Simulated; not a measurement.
# CoS (P4/nmm): equation of state

How stiff is CoS in PBE, and what volume does it want? The cell is scaled to several volumes.

All numbers are computed with an electronic-structure code; they aren't measurements. Logs are shortened: lines on timing, memory, paths and dates and some standing lists are left out, and cuts for length are marked.

## 1. The crystal as given

The structure is tetragonal, space group P4/nmm (No. 129). The conventional cell has a = 3.623 Å, b = 3.623 Å, c = 5.013 Å, α = 90.00°, β = 90.00°, γ = 90.00°. Co (site symmetry -4m2) has 4 S at 2.16 Å as nearest neighbours. Around S (site symmetry 4mm) lie 4 Co at 2.16 Å.

Measurements of this composition are mostly on another form, of space group No. 194.

## 2. Single point, PBE, collinear spin, ferromagnetic start, 15.47 Å³/atom (volume scaled by 0.94)

Input file input.yaml:

```yaml
crystal:
  lattice:
    - [3.5494080616, 0.0, 0.0]
    - [0.0, 3.5494080616, 0.0]
    - [0.0, 0.0, 4.9105534314]
  atoms:
    - { symbol: Co, position: [0.5, 0.5, 0.0], spin: 2.0 }
    - { symbol: Co, position: [0.0, 0.0, 0.0], spin: 2.0 }
    - { symbol: S, position: [0.0, 0.5, 0.2349051] }
    - { symbol: S, position: [0.5, 0.0, 0.7650949] }
hamiltonian:
  xc: pbe
  pseudopotentials: { kind: paw }
magnetization:
  spin_polarized: true
kpoints:
  mp_grid: { grid: [7, 7, 6] }
scf:
  occupations: { method: fermi_dirac, width: 0.05 }
output:
  forces: true
  stress: true
  eigenvalues: true
  write_density: true
  write_potential: true
  elf: true
  volumetric_format: npy
```

Potentials or basis: built-in PAW.

Run with:

```sh
$ dft run input.yaml --threads 2 --pin off --max-ram 5120MiB --backend cpu --events-out ev --progress --plain --runs-dir out
```

Standard output:

```text
Warning: RAYON_NUM_THREADS=2 ignored (pool sized by the plan → 2); use --threads N
Engine: dft, aarch64-unknown-linux-gnu
Pseudopotentials: kind: paw
Pseudopotential: Co, paw, valence charge 17, recommended cutoff 420 eV (normal), Co.paw
Pseudopotential: S, paw, valence charge 6, recommended cutoff 420 eV (normal), S.paw
Functional definition: PBE
  parameter kappa = 0.804
  parameter beta = 0.06672455060314922
  exchange = pbe_x(kappa = kappa, mu = beta*pi^2/3)
  correlation = pbe_c(beta = beta)
Crystal: 4 atoms, lattice volume = 61.865 Å³
Basis set: ecut = 420 eV, 1205 PW (Γ), exchange–correlation on 48×48×72 points (8 copies of the dense FFT grid, shifted against one another)
Bands: 30, of which v1, the nominal top of the filled ones, is band 23 counted from 1 (22 counted from 0)
Symmetry: 16 space group operations
Space group: P4/nmm (ITA 129), of the structure as read, at distance tolerance 4.0e-5 Å
Magnetic group: BNS 129.411 (UNI 1071), of the structure as read, at distance tolerance 4.0e-5 Å
k-points: 40 of 294
Non-local potential: Co, projectors of the file, l = 0: 3, l = 1: 2, l = 2: 3, l = 3: 1
Non-local potential: S, projectors of the file, l = 0: 2, l = 1: 2, l = 2: 2
PAW form: soft (Blöchl's): semilocal exchange-correlation on the pseudo side does not see the compensation charge
PAW one-centre angular grid: Co, 590 points (default); XC on 64 Gauss nodes
PAW one-centre angular grid: S, 110 points (default); XC on 64 Gauss nodes
Initial density: superposition of atomic densities (chi_scale 0.1, normalization cell)
Starting moments: Σ|m| = 4 μB on 2 of 4 sites
Initial wavefunctions: pseudopotential atomic-orbital guess
Functional: x = pbe(κ = 0.804, μ = 0.2195149727645171), c = pbe(β = 0.06672455060314922)
SCF iter   1: F=—  HF=-12054.662884 eV  |F-HF|=—  |Δ(HF+E_count)|=         —  Δρ=1.28e-1 (↑1.28e-1 ↓9.24e-2)  dr2=1.72e0  dr2_m=6.59e0  M=1.137 μB ∫|m|=1.267 μB  β_m=0.30  ethr=3.10e-3  ⟨swp⟩=6.3  Hψ=10737  notcnv=0
Mixer restart at iter 1: flushing history
preconditioner: auto → Kerker (q_TF=auto, 2.597 Å⁻¹)  [metal: Δε(μ)=0.001 eV  Ē_g=9.083 eV  σ=0.050 eV  W_gap=0.00  n_scr=20 (ndim 8)  ℏωp=25.9 eV  f_vac=0.002  D(μ)=3.64/eV (n_scr^D=36)]
spin=Collinear: Kerker preconditioning applied to the charge; magnetization (m = ρ↑ − ρ↓) channel mixes plain (no charge-response kernel on spin).
SCF iter   2: F=—  HF=-12054.849347 eV  |F-HF|=—  |Δ(HF+E_count)|=   1.86e-1  Δρ=8.65e-2 (↑7.07e-2 ↓8.65e-2)  dr2=1.41e0  dr2_m=3.38e0  M=1.110 μB ∫|m|=1.223 μB  β_m=0.61  ethr=3.10e-3  ⟨swp⟩=2.0  Hψ=3508  notcnv=0  defer=28
SCF iter   3: F=—  HF=-12058.300278 eV  |F-HF|=—  |Δ(HF+E_count)|=    3.45e0  Δρ=4.16e-2 (↑4.16e-2 ↓1.74e-2)  dr2=7.47e-1  dr2_m=3.64e-1  M=0.952 μB ∫|m|=1.017 μB  β_m=0.65  ethr=3.06e-3  ⟨swp⟩=3.8  Hψ=5154  notcnv=0  defer=33
SCF iter   4: F=—  HF=-12058.043736 eV  |F-HF|=—  |Δ(HF+E_count)|=   2.57e-1  Δρ=1.79e-2 (↑1.05e-2 ↓1.79e-2)  dr2=8.51e-1  dr2_m=9.93e-3  M=0.878 μB ∫|m|=0.919 μB  β_m=0.68  ethr=1.62e-3  ⟨swp⟩=2.6  Hψ=4951  notcnv=0  defer=45
SCF iter   5: F=—  HF=-12057.863263 eV  |F-HF|=—  |Δ(HF+E_count)|=   1.80e-1  Δρ=1.42e-2 (↑7.83e-3 ↓1.42e-2)  dr2=1.80e-1  dr2_m=7.72e-3  M=0.902 μB ∫|m|=0.933 μB  β_m=0.84  ethr=1.62e-3  ⟨swp⟩=2.9  Hψ=3708  notcnv=0  defer=45
SCF iter   6: F=—  HF=-12057.903469 eV  |F-HF|=—  |Δ(HF+E_count)|=   4.02e-2  Δρ=3.05e-3 (↑3.05e-3 ↓2.55e-3)  dr2=2.52e-2  dr2_m=3.94e-4  M=0.912 μB ∫|m|=0.948 μB  β_m=0.90  ethr=3.91e-4  ⟨swp⟩=2.4  Hψ=4010  notcnv=0  defer=41
SCF iter   7: F=—  HF=-12057.910137 eV  |F-HF|=—  |Δ(HF+E_count)|=   6.67e-3  Δρ=1.62e-3 (↑8.38e-4 ↓1.62e-3)  dr2=7.71e-3  dr2_m=2.93e-4  M=0.914 μB ∫|m|=0.950 μB  β_m=0.95  ethr=5.48e-5  ⟨swp⟩=2.0  Hψ=3927  notcnv=0  defer=41
SCF iter   8: F=—  HF=-12057.910198 eV  |F-HF|=—  |Δ(HF+E_count)|=   6.07e-5  Δρ=3.82e-4 (↑3.82e-4 ↓2.43e-4)  dr2=2.34e-4  dr2_m=1.05e-5  M=0.914 μB ∫|m|=0.949 μB  β_m=0.95  ethr=1.68e-5  ⟨swp⟩=2.0  Hψ=3433  notcnv=0  defer=41
SCF iter   9: F=—  HF=-12057.910310 eV  |F-HF|=—  |Δ(HF+E_count)|=   1.12e-4  Δρ=6.73e-5 (↑6.24e-5 ↓6.73e-5)  dr2=9.85e-6  dr2_m=1.26e-6  M=0.914 μB ∫|m|=0.948 μB  β_m=0.97  ethr=5.09e-7  ⟨swp⟩=2.0  Hψ=3681  notcnv=0  defer=41
SCF iter  10: F=—  HF=-12057.910311 eV  |F-HF|=—  |Δ(HF+E_count)|=   1.22e-6  Δρ=1.58e-5 (↑1.58e-5 ↓1.55e-5)  dr2=6.92e-7  dr2_m=9.55e-10  M=0.914 μB ∫|m|=0.948 μB  β_m=0.99  ethr=2.14e-8  ⟨swp⟩=2.0  Hψ=4062  notcnv=0  defer=41
iter 11 met the thresholds in force, and the SCF goes on: an eigenvalue changes by 0.97 meV, over its tolerance of 0.50 meV (output.eigenvalues, Limitations)
SCF iter  11: F=-12057.910312 eV  HF=-12057.910312 eV  |F-HF|=1.79e-8  |Δ(HF+E_count)|=   3.19e-7  Δρ=6.45e-6 (↑6.45e-6 ↓5.88e-6)  dr2=9.03e-8  dr2_m=3.01e-10  M=0.914 μB ∫|m|=0.948 μB  β_m=0.99  ethr=2.17e-10  ⟨swp⟩=10.1  Hψ=16459  notcnv=0
iter 12 met the thresholds in force, and the SCF goes on: an eigenvalue changes by 0.54 meV, over its tolerance of 0.50 meV (output.eigenvalues, Limitations)
SCF iter  12: F=-12057.910312 eV  HF=-12057.910312 eV  |F-HF|=8.65e-9  |Δ(HF+E_count)|=   6.80e-8  Δρ=3.25e-6 (↑3.25e-6 ↓2.60e-6)  dr2=1.59e-8  dr2_m=1.60e-10  M=0.914 μB ∫|m|=0.948 μB  β_m=1.00  ethr=1.96e-10  ⟨swp⟩=6.0  Hψ=13988  notcnv=0
Mixer restart at iter 12: flushing history
SCF iter  13: F=-12057.910311 eV  HF=-12057.910312 eV  |F-HF|=2.83e-7  |Δ(HF+E_count)|=   4.04e-8  Δρ=1.26e-5 (↑1.23e-5 ↓1.26e-5)  dr2=2.98e-7  dr2_m=2.98e-11  M=0.914 μB ∫|m|=0.948 μB  β_m=1.00  ethr=3.45e-11  ⟨swp⟩=2.3  Hψ=4352  notcnv=0  κ⁻¹=1.0e0(r=1)
SCF iter  14: F=-12057.910312 eV  HF=-12057.910312 eV  |F-HF|=6.38e-10  |Δ(HF+E_count)|=   3.56e-8  Δρ=6.81e-7 (↑5.24e-7 ↓6.81e-7)  dr2=8.27e-10  dr2_m=5.11e-12  M=0.914 μB ∫|m|=0.948 μB  ethr=3.45e-11  ⟨swp⟩=5.9  Hψ=13554  notcnv=0
SCF 1 converged in 14 iterations: F = -12057.910312 eV  dr2 = 8.27e-10
SCF converged after 14 iterations
an eigenvalue changed by more than its tolerance at an iteration that met the thresholds in force, so the SCF went on 2 times, its first undamped step at iteration 12: the last check found none over its tolerance
Magnetization: 0.9137 μB (23.4568 up, 22.5432 down)
Absolute magnetization: 0.9482 μB (∫|ρ↑−ρ↓|, with the PAW one-centre terms)
Spin contamination: 0.0119 ħ² per cell (⟨S²⟩ above its minimum at these occupations)
Per-site moments (μB) at R_I (Å): [(0.4219830957366532, 0.8731144052641682), (0.4219830957366532, 0.8731144052641682), (0.02093596660668358, 0.8731144052641682), (0.02093596660668371, 0.8731144052641682)]
Free energy (F): -12057.910312 eV
Harris-Foulkes:  -12057.910312 eV  (|F-HF|=6.38e-10)
Internal energy: -12057.888082 eV  (E = F + TS)
E sigma→0 (E₀):  -12057.899197 eV
Entropy (-TS):   -0.022230 eV (-5.557 meV/atom)
Fermi energy:    11.019091 eV
--- Per-component energies (eV) ---
  E_band       = -735.824032
  E_kinetic    = 1134.458503
  E_local      = -9694.219107  (includes V_loc(G=0)·N_el)
  E_nonlocal   = 972.641323
  E_hartree    = 4219.194264
  E_xc         = -515.348035
  E_vxc        = -589.650896  (∫ρ·V_xc dr)
  E_paw        = -4236.571337  (= ΣΔE_a)
  E_vpaw       = -997.439324  (= ΣTr[D̂ρ^β])
  E_aug_tail   = 0.000201  (compensation charges beyond the density's cutoff)
  E_ewald      = -3938.043894
  E_smearing   = -0.022230  (= −TS)
  E_closure    = -0.000000  (closes the sum)
  Σ components = -12057.910312   (vs F -12057.910312, Δ=0.00e0)
--- Forces (eV/Å), atoms counted from 1 ---
  atom   1  Co     0.00000000     0.00000000     0.00000000
  atom   2  Co     0.00000000     0.00000000    -0.00000000
  atom   3  S      0.00000000     0.00000000     1.48181396
  atom   4  S      0.00000000     0.00000000    -1.48181396
  max |Σ_I F_I| component: 2.22e-16 eV/Å
--- Stress (GPa, compression-positive) ---
       13.092419       0.000000       0.000000
        0.000000      13.092419       0.000000
        0.000000       0.000000      10.519732
  P = ⅓ Tr σ = 12.2349 GPa (122.349 kbar)
--- Band table (eV; the first three rows and the last of 80) ---
  k-point 0 ↑: bands = ["-84.7821", "-84.7464", "-48.3010", "-48.3010", "-48.1475", "-48.1475", "-47.8428", "-47.8056", "-4.9729", "-3.1622", "4.0177", "5.2634", "5.3393", "5.3393", "6.0401", "6.0401", "6.4624", "9.0510", "9.5555", "9.7387", "10.0322", "10.0322", "10.2201", "12.0197", "12.9207", "12.9207", "14.6648", "15.4485", "16.2230", "18.1405"]
  k-point 1 ↑: bands = ["-84.7821", "-84.7464", "-48.3010", "-48.3010", "-48.1475", "-48.1475", "-47.8428", "-47.8056", "-4.9110", "-3.2533", "4.0402", "5.2476", "5.2919", "5.2919", "6.0987", "6.0987", "6.4632", "9.0734", "9.5548", "9.7854", "10.0598", "10.0598", "10.2201", "11.8350", "12.8059", "12.8059", "15.1322", "15.6006", "16.2677", "17.8955"]
  k-point 2 ↑: bands = ["-84.7821", "-84.7464", "-48.3010", "-48.3010", "-48.1475", "-48.1475", "-47.8428", "-47.8056", "-4.7634", "-3.4583", "4.0956", "5.2012", "5.2135", "5.2135", "6.1998", "6.1998", "6.4647", "9.1194", "9.5532", "9.8484", "10.1217", "10.1217", "10.2201", "11.6369", "12.5807", "12.5807", "15.8054", "16.1883", "16.4060", "17.3945"]
  k-point 39 ↓: bands = ["-84.2441", "-84.2424", "-47.7544", "-47.7467", "-47.5688", "-47.5611", "-47.4455", "-47.4436", "-3.2151", "-3.1514", "3.7761", "3.8793", "5.5729", "5.6459", "6.5633", "6.7239", "8.1606", "8.4449", "8.5393", "8.7393", "9.2395", "9.6051", "9.7056", "9.8418", "11.3915", "11.4566", "17.6357", "17.6447", "19.1818", "19.8343"]
```

Run time: 8.7 s. Hardware: 2 threads of Arm Neoverse V2, shared host; peak memory 0.42 GiB.

What came out:

```yaml
Free_energy: -12057.9103 eV
Pressure: 12.2 GPa
Largest_force: 1.482 eV/Å
Band_gap_on_the_k_mesh: none (metal or under the smearing width)
Net_moment: 0.91 μB per cell
Absolute_moment: 0.95 μB per cell
Site_moments: Co +0.42; S +0.02 μB
```

Caveat: forces of over 1 eV/Å show positions far from the minimum, so gaps and moduli don't describe the material at rest.

## 3. Single point, PBE, collinear spin, ferromagnetic start, 15.80 Å³/atom (volume scaled by 0.96)

Edit input.yaml of step 2 so:

```diff
@@ -2,5 +2,5 @@
   lattice:
-    - [3.5494080616, 0.0, 0.0]
-    - [0.0, 3.5494080616, 0.0]
-    - [0.0, 0.0, 4.9105534314]
+    - [3.5744047166, 0.0, 0.0]
+    - [0.0, 3.5744047166, 0.0]
+    - [0.0, 0.0, 4.945135933]
   atoms:
```

Potentials or basis: built-in PAW.

Run with:

```sh
$ dft run input.yaml --threads 2 --pin off --max-ram 5120MiB --backend cpu --events-out ev --progress --plain --runs-dir out
```

It took 6.1 s on 2 threads of Arm Neoverse V2, shared host; peak memory 0.42 GiB.

The run converged. Its results:

```
Free energy            : -12057.9966 eV
Pressure               : 8.8 GPa
Largest force          : 1.095 eV/Å
Band gap on the k mesh : none (metal or under the smearing width)
Net moment             : 0.92 μB per cell
Absolute moment        : 0.96 μB per cell
Site moments           : Co +0.43; S +0.02 μB
```

Caveat: forces of over 1 eV/Å show positions far from the minimum, so gaps and moduli don't describe the material at rest.

(Part 1 of 2 ends here.)
